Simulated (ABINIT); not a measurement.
# Sb2Au (Fm-3m) in ABINIT: reference runs

Aim: a first look at Sb2Au with PBE, on the cell as given and on a disturbed one.

All numbers are computed with ABINIT 10.8.3 (patched build); they aren't measurements. Logs are shortened: lines on timing, memory, paths and dates and some standing lists are left out, and cuts for length are marked. The log counts tension as positive stress, the text compression.

### 1 The structure

The structure is cubic, space group Fm-3m (No. 225). Conventional cell: a = 6.656 Å, b = 6.656 Å, c = 6.656 Å, α = 90.00°, β = 90.00°, γ = 90.00°. Au (site symmetry m-3m) has 8 Sb at 2.88 Å as nearest neighbours. Sb (site symmetry -43m) has 4 Au at 2.88 Å as nearest neighbours.

### 2 Single point, PBE

run.abi

```
# Pseudopotentials
pp_dirpath "./"
pseudos "Au.GGA_PBE-JTH.xml, Sb.GGA_PBE-JTH.xml"

# Structure
structure "poscar:POSCAR"
natom 3

# Plane-wave basis
ecut 20.0
pawecutdg 40.0

# k points
kptopt 1
ngkpt 7 7 7
nshiftk 1
shiftk 0.0 0.0 0.0

# Exchange and correlation
ixc 11

# Bands and occupations
nband 25
occopt 3
tsmear 0.05 eV

# SCF cycle
nstep 100
tolvrs 1.0e-9

# Output
iomode 3
prtwf 0
prteig 0
prtebands 0
enunit 2
prtden 1
prtvha 1
prtvclmb 1
prtpot 1
```

POSCAR

```
Sb2Au
1.0
    0.0000000000      3.3280000000      3.3280000000
    3.3280000000      0.0000000000      3.3280000000
    3.3280000000      3.3280000000      0.0000000000
Au Sb
1 2
Direct
    0.0000000000      0.0000000000      0.0000000000  Au
    0.7500000000      0.7500000000      0.7500000000  Sb
    0.2500000000      0.2500000000      0.2500000000  Sb
```

Potentials or basis: JTH PAW PBE v2.0.

Run with:

```bash
$ abinit run.abi > log 2>&1
```

run.abo:

```text
.Version 10.8.3 of ABINIT
 Symmetries : space group Fm -3 m (#225); Bravais cF (face-center cubic)
================================================================================
 Values of the parameters that define the memory need of the present run
     intxc =       0    ionmov =       0      iscf =      17    lmnmax =      18
     lnmax =       6     mgfft =      36  mpssoang =       3    mqgrid =    3001
     natom =       3  nloc_mem =       2    nspden =       1   nspinor =       1
    nsppol =       1      nsym =      48    n1xccc =       1    ntypat =       2
    occopt =       3   xclevel =       2
       mpw =        2141          nfft =       46656          nkpt =          20
 PAW method is used; the additional fine FFT grid is defined by:
   mgfftf=        54    nfftf =    157464
================================================================================
================================================================================

--------------------------------------------------------------------------------
------------- Echo of variables that govern the present computation ------------
--------------------------------------------------------------------------------
 -outvars: echo values of preprocessed input variables --------
            acell      1.0000000000E+00  1.0000000000E+00  1.0000000000E+00 Bohr
              amu      1.96966540E+02  1.21753000E+02
             ecut      2.00000000E+01 Hartree
           enunit           2
              ixc          11
         kptrlatt        7    0    0      0    7    0      0    0    7
          kptrlen      6.22580083E+01
            natom           3
            nband          25
            ngfft          36      36      36
          ngfftdg          54      54      54
             nkpt          20
            nstep         100
             nsym          48
           ntypat           2
           occopt           3
        pawecutdg      4.00000000E+01 Hartree
         pawxcdev           0
        prtebands           0
           prteig           0
           prtpot           1
         prtvclmb           1
           prtvha           1
            prtwf           0
            rprim      0.0000000000E+00  6.2890085470E+00  6.2890085470E+00
                       6.2890085470E+00  0.0000000000E+00  6.2890085470E+00
                       6.2890085470E+00  6.2890085470E+00  0.0000000000E+00
          spgroup         225
           tolvrs      1.00000000E-09
           tsmear      1.83746611E-03 Hartree
            typat      1  2  2
           useylm           1
           xangst      0.0000000000E+00  0.0000000000E+00  0.0000000000E+00
                       4.9920000000E+00  4.9920000000E+00  4.9920000000E+00
                       1.6640000000E+00  1.6640000000E+00  1.6640000000E+00
            xcart      0.0000000000E+00  0.0000000000E+00  0.0000000000E+00
                       9.4335128205E+00  9.4335128205E+00  9.4335128205E+00
                       3.1445042735E+00  3.1445042735E+00  3.1445042735E+00
             xred      0.0000000000E+00  0.0000000000E+00  0.0000000000E+00
                       7.5000000000E-01  7.5000000000E-01  7.5000000000E-01
[... 184 lines left out ...]
  -0.79223   -0.79223   -0.79076   -0.79076   -0.79076   -0.78909   -0.78909   -0.78909
  -0.78757   -0.78757   -0.17998    0.04944    0.05354    0.05354    0.05354    0.10076
   0.10076    0.28780    0.28780    0.28780    0.31933    0.31933    0.31933    0.35663
   0.39449
      occupation numbers for kpt#   1
   2.00000    2.00000    2.00000    2.00000    2.00000    2.00000    2.00000    2.00000
   2.00000    2.00000    2.00000    2.00000    2.00000    2.00000    2.00000    2.00000
   2.00000    1.99775    1.99775    1.99775    0.00006    0.00006    0.00006    0.00000
   0.00000
 prteigrs : prtvol=0 or 1, do not print more k-points.

 Fermi (or HOMO) energy (eV) =   8.17073   Average Vxc (eV)=  -9.99781
 Eigenvalues (   eV  ) for nkpt=  20  k points:
 kpt#   1, nband= 25, wtk=  0.00292, kpt=  0.0000  0.0000  0.0000 (reduced coord)
 -21.55759  -21.55759  -21.51767  -21.51767  -21.51767  -21.47216  -21.47216  -21.47216
 -21.43092  -21.43092   -4.89743    1.34524    1.45693    1.45693    1.45693    2.74193
   2.74193    7.83139    7.83139    7.83139    8.68931    8.68931    8.68931    9.70446
  10.73452
 prteigrs : prtvol=0 or 1, do not print more k-points.

--- !EnergyTerms
iteration_state     : {dtset: 1, }
comment             : Components of total free energy in Hartree
kinetic             :  1.73793366413792E+01
hartree             :  5.12509394966631E+01
xc                  : -7.79061320274247E+00
Ewald energy        : -1.44602036852130E+02
psp_core            :  7.11817895945819E+00
local_psp           : -1.56980874512082E+02
PAW spherical_terms :  3.42531680782503E+01
internal            : -1.99371901391203E+02
'-kT*entropy'       : -4.96264897699137E-04
total_energy        : -1.99372397656101E+02
total_energy_eV     : -5.42519931940748E+03
...

--- !EnergyTermsDC
iteration_state     : {dtset: 1, }
comment             : '"Double-counting" decomposition of free energy'
band_energy         : -1.39184407812366E+01
Ewald energy        : -1.44602036852130E+02
psp_core            :  7.11817895945819E+00
xc_dc               : -5.00222823430725E+01
PAW spherical_terms :  2.05268603874335E+00
internal            : -1.99371894978238E+02
'-kT*entropy'       : -4.96264897699137E-04
total_energy_dc     : -1.99372391243135E+02
total_energy_dc_eV  : -5.42519914490180E+03
...

--- !EnergyTermsWithPAWCore
iteration_state     : {dtset: 1, }
comment             : 'Components of total free energy, including PAW core contributions'
Total energy        : -3.19751791612557E+04
Total energy DC     : -3.19751791548427E+04
Total energy (eV)   : -8.70088950441372E+05
Total energy DC (eV): -8.70088950266866E+05
...

 Cartesian components of stress tensor (hartree/bohr^3)
  sigma(1 1)= -3.07362671E-04  sigma(3 2)=  0.00000000E+00
  sigma(2 2)= -3.07362671E-04  sigma(3 1)=  0.00000000E+00
  sigma(3 3)= -3.07362671E-04  sigma(2 1)=  0.00000000E+00

-Cartesian components of stress tensor (GPa)         [Pressure=  9.0429E+00 GPa]
- sigma(1 1)= -9.04292198E+00  sigma(3 2)=  0.00000000E+00
- sigma(2 2)= -9.04292198E+00  sigma(3 1)=  0.00000000E+00
- sigma(3 3)= -9.04292198E+00  sigma(2 1)=  0.00000000E+00

== END DATASET(S) ==============================================================
================================================================================

 -outvars: echo values of variables after computation  --------
            acell      1.0000000000E+00  1.0000000000E+00  1.0000000000E+00 Bohr
           etotal     -1.9937239124E+02
            fcart     -1.3937206642E-32 -1.3937206642E-32 -1.3937206642E-32
                       8.2229519186E-31 -1.8118368634E-31 -5.1567664574E-31
                      -8.0835798522E-31  1.9512089298E-31  5.2961385238E-31
            rprim      0.0000000000E+00  6.2890085470E+00  6.2890085470E+00
                       6.2890085470E+00  0.0000000000E+00  6.2890085470E+00
                       6.2890085470E+00  6.2890085470E+00  0.0000000000E+00
           strten     -3.0736267093E-04 -3.0736267093E-04 -3.0736267093E-04
                       0.0000000000E+00  0.0000000000E+00  0.0000000000E+00
           xangst      0.0000000000E+00  0.0000000000E+00  0.0000000000E+00
                       4.9920000000E+00  4.9920000000E+00  4.9920000000E+00
                       1.6640000000E+00  1.6640000000E+00  1.6640000000E+00
             xred      0.0000000000E+00  0.0000000000E+00  0.0000000000E+00
                       7.5000000000E-01  7.5000000000E-01  7.5000000000E-01
                       2.5000000000E-01  2.5000000000E-01  2.5000000000E-01
 Calculation completed.
```

Run time: 2.1 min. Hardware: 1 thread of Arm Neoverse V1, shared host; peak memory 0.18 GiB.

What came out:

- Free energy: -5425.1991 eV
- Pressure: 9.0 GPa
- Band gap on the k mesh: none (metal or under the smearing width)
- Valence electrons inside the program's atomic spheres: Au 9.56; Sb 12.41

### 3 Single point, PBE

run.py

```python
import json, os
import numpy as np
from ase.units import GPa
from ase.calculators.abinit import Abinit, AbinitProfile
from ase.io import read

atoms = read('Sb2Au.cif')

profile = AbinitProfile(command='abinit', pp_paths=[os.path.abspath('pseudos')])
params = dict(
    pps='pawxml', xc='PBE',
    ecut=544.2277,
    pawecutdg=1088.4554,
    kptopt=1,
    ngkpt=[7, 7, 7],
    nshiftk=1,
    shiftk=[0.0, 0.0, 0.0],
    ixc=11,
    nband=25,
    occopt=3,
    tsmear=0.05,
    nstep=100,
    tolvrs=1e-09,
    prtwf=0,
    prtden=0,
)

atoms.calc = Abinit(profile=profile, directory='run', **params)
energy = atoms.get_potential_energy()
forces = atoms.get_forces()
stress = atoms.get_stress()
print(f'energy {energy:.6f} eV')
print('forces (eV/A)')
print(np.round(forces, 5))
print('stress (GPa, Voigt, tension positive)', np.round(stress / GPa, 4))
json.dump(dict(energy=energy, forces=forces.tolist(), stress=stress.tolist(), cell=atoms.cell.tolist(), frac=atoms.get_scaled_positions(wrap=False).tolist()), open('results.json', 'w'))
```

Sb2Au.cif

```cif
data_Sb2Au
_cell_length_a 4.70650274
_cell_length_b 4.70650274
_cell_length_c 4.70650274
_cell_angle_alpha 60.00000000
_cell_angle_beta 60.00000000
_cell_angle_gamma 60.00000000
_space_group_name_H-M_alt 'P1'
_space_group_name_Hall 'P 1'
_space_group_IT_number 1
loop_
_space_group_symop_operation_xyz
'x,y,z'
loop_
_atom_site_label
_atom_site_type_symbol
_atom_site_symmetry_multiplicity
_atom_site_Wyckoff_symbol
_atom_site_fract_x
_atom_site_fract_y
_atom_site_fract_z
_atom_site_occupancy
Au1 Au 1 a 0.0000000000 0.0000000000 0.0000000000 1
Sb1 Sb 1 a 0.7500000000 0.7500000000 0.7500000000 1
Sb2 Sb 1 a 0.2500000000 0.2500000000 0.2500000000 1
```

Potentials or basis: JTH PAW PBE v2.0.

Run with:

```bash
$ python run.py
```

It took 1.9 min on 1 thread of Arm Neoverse V1, shared host; peak memory 0.16 GiB.

The run converged. Its results:

* Free energy: -5425.1991 eV
* Pressure: 9.0 GPa
* Band gap on the k mesh: none (metal or under the smearing width)
* Valence electrons inside the program's atomic spheres: Au 9.56; Sb 12.41

Levels at points of the mesh, in eV from the Fermi level:
```csv
k point,band 17,band 18,band 19,band 20,band 21,band 22,band 23,band 24
"(0.00, 0.00, 0.00)",-5.43,-0.34,-0.34,-0.34,0.52,0.52,0.52,1.53
```

Spin-orbit coupling is left out, which matters for the levels of Au, Sb.

### 4 Single point, PBE (atoms moved at random, drawn with an rms of 0.05 Å)

run.abi: that of step 2 with these lines changed.

```diff
@@ -5,4 +5,18 @@
 # Structure
-structure "poscar:POSCAR"
+acell 3*1.0
+rprim
+     0.0000000000     6.2890085428     6.2890085428
+     6.2890085428     0.0000000000     6.2890085428
+     6.2890085428     6.2890085428     0.0000000000
+ntypat 2
+znucl 79 51
 natom 3
+typat 1 2 2
+xred
+     0.0008380000     0.0049710000    -0.0068820000
+     0.7453730000     0.7649900000     0.7400280000
+     0.2394090000     0.2627290000     0.2529540000
+chkprim 0
+chksymtnons 0
+tolsym 1.0e-6
 
@@ -33,2 +47,3 @@
 prtwf 0
+prtden 0
 prteig 0
@@ -36,5 +51 @@
 enunit 2
-prtden 1
-prtvha 1
-prtvclmb 1
-prtpot 1
```

Potentials or basis: JTH PAW PBE v2.0.

Run with:

```bash
$ abinit run.abi > log 2>&1
```

run.abo:

```text
.Version 10.8.3 of ABINIT
 Symmetries : space group P1 (#  1); Bravais aP (primitive triclinic)
================================================================================
 Values of the parameters that define the memory need of the present run
     intxc =       0    ionmov =       0      iscf =      17    lmnmax =      18
     lnmax =       6     mgfft =      36  mpssoang =       3    mqgrid =    3001
     natom =       3  nloc_mem =       2    nspden =       1   nspinor =       1
    nsppol =       1      nsym =       1    n1xccc =       1    ntypat =       2
    occopt =       3   xclevel =       2
       mpw =        2141          nfft =       46656          nkpt =         172
 PAW method is used; the additional fine FFT grid is defined by:
   mgfftf=        54    nfftf =    157464
================================================================================
================================================================================

--------------------------------------------------------------------------------
------------- Echo of variables that govern the present computation ------------
--------------------------------------------------------------------------------
 -outvars: echo values of preprocessed input variables --------
            acell      1.0000000000E+00  1.0000000000E+00  1.0000000000E+00 Bohr
              amu      1.96966540E+02  1.21753000E+02
          chkprim           0
      chksymtnons           0
             ecut      2.00000000E+01 Hartree
           enunit           2
                       outvar_i_n : Printing only first  50 k-points.
              ixc          11
                       outvar_i_n : Printing only first  50 k-points.
         kptrlatt        7    0    0      0    7    0      0    0    7
          kptrlen      6.22580082E+01
            natom           3
            nband          25
            ngfft          36      36      36
          ngfftdg          54      54      54
             nkpt         172
            nstep         100
             nsym           1
           ntypat           2
                       prtocc : prtvol=0, do not print more k-points.
           occopt           3
        pawecutdg      4.00000000E+01 Hartree
         pawxcdev           0
           prtden           0
        prtebands           0
           prteig           0
            prtwf           0
            rprim      0.0000000000E+00  6.2890085428E+00  6.2890085428E+00
[... 211 lines left out ...]
 kpt#   1, nband= 25, wtk=  0.00292, kpt=  0.0000  0.0000  0.0000 (reduced coord)
 -21.55888  -21.55875  -21.51890  -21.51880  -21.51871  -21.47330  -21.47309  -21.47297
 -21.43181  -21.43163   -4.90144    1.26313    1.41908    1.47648    1.55033    2.73849
   2.73902    7.80741    7.81350    7.85624    8.55056    8.74402    8.77377    9.70543
  10.64777
 prteigrs : prtvol=0 or 1, do not print more k-points.

--- !EnergyTerms
iteration_state     : {dtset: 1, }
comment             : Components of total free energy in Hartree
kinetic             :  1.73805502992144E+01
hartree             :  5.12693910688802E+01
xc                  : -7.79099258973490E+00
Ewald energy        : -1.44580777899790E+02
psp_core            :  7.11817897379107E+00
local_psp           : -1.57021431933765E+02
PAW spherical_terms :  3.42535374116703E+01
internal            : -1.99371544669734E+02
'-kT*entropy'       : -5.14167647039472E-04
total_energy        : -1.99372058837381E+02
total_energy_eV     : -5.42519009968043E+03
...

--- !EnergyTermsDC
iteration_state     : {dtset: 1, }
comment             : '"Double-counting" decomposition of free energy'
band_energy         : -1.39208447592239E+01
Ewald energy        : -1.44580777899790E+02
psp_core            :  7.11817897379107E+00
xc_dc               : -5.00406264937021E+01
PAW spherical_terms :  2.05251627912809E+00
internal            : -1.99371553899797E+02
'-kT*entropy'       : -5.14167647039472E-04
total_energy_dc     : -1.99372068067444E+02
total_energy_dc_eV  : -5.42519035084324E+03
...

--- !EnergyTermsWithPAWCore
iteration_state     : {dtset: 1, }
comment             : 'Components of total free energy, including PAW core contributions'
Total energy        : -3.19751788224370E+04
Total energy DC     : -3.19751788316671E+04
Total energy (eV)   : -8.70088941221645E+05
Total energy DC (eV): -8.70088941472808E+05
...

 Cartesian components of stress tensor (hartree/bohr^3)
  sigma(1 1)= -3.09244496E-04  sigma(3 2)=  6.70406068E-06
  sigma(2 2)= -3.09959281E-04  sigma(3 1)=  4.11510601E-06
  sigma(3 3)= -3.10192757E-04  sigma(2 1)= -4.17700929E-06

-Cartesian components of stress tensor (GPa)         [Pressure=  9.1146E+00 GPa]
- sigma(1 1)= -9.09828719E+00  sigma(3 2)=  1.97240275E-01
- sigma(2 2)= -9.11931689E+00  sigma(3 1)=  1.21070599E-01
- sigma(3 3)= -9.12618598E+00  sigma(2 1)= -1.22891856E-01

== END DATASET(S) ==============================================================
================================================================================

 -outvars: echo values of variables after computation  --------
            acell      1.0000000000E+00  1.0000000000E+00  1.0000000000E+00 Bohr
           etotal     -1.9937206807E+02
            fcart      3.3818588155E-03 -1.2184396548E-03  4.3469346858E-05
                       7.8518863592E-04  2.1955975313E-03 -1.7741691666E-03
                      -4.1670474514E-03 -9.7715787652E-04  1.7306998198E-03
            rprim      0.0000000000E+00  6.2890085428E+00  6.2890085428E+00
                       6.2890085428E+00  0.0000000000E+00  6.2890085428E+00
                       6.2890085428E+00  6.2890085428E+00  0.0000000000E+00
           strten     -3.0924449599E-04 -3.0995928092E-04 -3.1019275652E-04
                       6.7040606827E-06  4.1151060110E-06 -4.1770092853E-06
           xangst     -6.3598079957E-03 -2.0114431986E-02  1.9332351987E-02
                       5.0086999006E+00  4.9434145247E+00  5.0264880606E+00
                       1.7161930228E+00  1.6385840629E+00  1.6711152629E+00
             xred      8.3800000000E-04  4.9710000000E-03 -6.8820000000E-03
                       7.4537300000E-01  7.6499000000E-01  7.4002800000E-01
                       2.3940900000E-01  2.6272900000E-01  2.5295400000E-01
 Calculation completed.
```

Run time: 14 min. Hardware: 1 thread of Arm Neoverse V1, shared host; peak memory 0.37 GiB.

What came out:

```yaml
Free_energy: -5425.1904 eV
Pressure: 9.1 GPa
Largest_force: 0.237 eV/Å
Band_gap_on_the_k_mesh: none (metal or under the smearing width)
Valence_electrons_inside_the_program's_atomic_spheres: Au 9.55; Sb 12.43
```

Forces in eV/Å, atoms in the order of the input:
```
Au   0.174 -0.063  0.002
Sb   0.040  0.113 -0.091
Sb  -0.214 -0.050  0.089
```

Spin-orbit coupling is left out, which matters for the levels of Au, Sb.
